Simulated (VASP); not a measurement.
Zr2CN: single point with PBE

The system is Zr2CN.

```xyz
4
Lattice="1.6455 0.9500 5.3769 -1.6455 0.9500 5.3769 0.0000 -1.9000 5.3769" Properties=species:S:1:pos:R:3 pbc="T T T"
Zr    0.0000    0.0000   12.0840
Zr    0.0000    0.0000    4.0467
C     0.0000    0.0000    0.0000
N     0.0000    0.0000    8.0653
```

The cell comes from a database or a generator and needn't be the stable form of this composition.

| Property | Result |
| --- | --- |
| Program | VASP 6.6.1 |
| Task | single point |
| Functional | PBE |
| Potentials or basis | VASP PAW PBE potentials, release 64 (Zr_sv, C, N) |
| Cutoff | 520 eV |
| k mesh | 18 × 18 × 18 |
| Occupations | gaussian, width 0.1 eV |
| Spin | no spin polarisation |

- Pressure: 0.2 GPa
- Band gap on the k mesh: none (metal or under the smearing width)

Levels at points of the mesh, in eV from the Fermi level:
| k point | band 13 | band 14 | band 15 | band 16 | band 17 | band 18 | band 19 | band 20 | band 21 | band 22 |
| --- | --- | --- | --- | --- | --- | --- | --- | --- | --- | --- |
| (0.00, 0.00, 0.00) | -4.55 | -1.07 | -0.87 | -0.87 | 0.17 | 0.17 | 0.17 | 2.00 | 2.00 | 3.61 |
| (0.50, 0.00, 0.00) | -4.32 | -4.01 | -3.28 | -2.54 | -0.01 | 0.70 | 3.92 | 4.10 | 4.13 | 4.61 |
| (0.50, 0.50, 0.00) | -4.59 | -3.17 | -2.76 | -1.64 | -1.49 | 3.59 | 3.60 | 3.68 | 4.09 | 4.83 |
| (0.50, 0.50, 0.50) | -3.94 | -3.94 | -2.61 | -2.61 | 1.26 | 1.51 | 1.51 | 1.54 | 1.76 | 1.76 |

Wall time 57 min on 1 thread of Intel(R) Xeon(R) Platinum 8488C (Sapphire Rapids), on a shared host, peak memory 0.8 GiB.
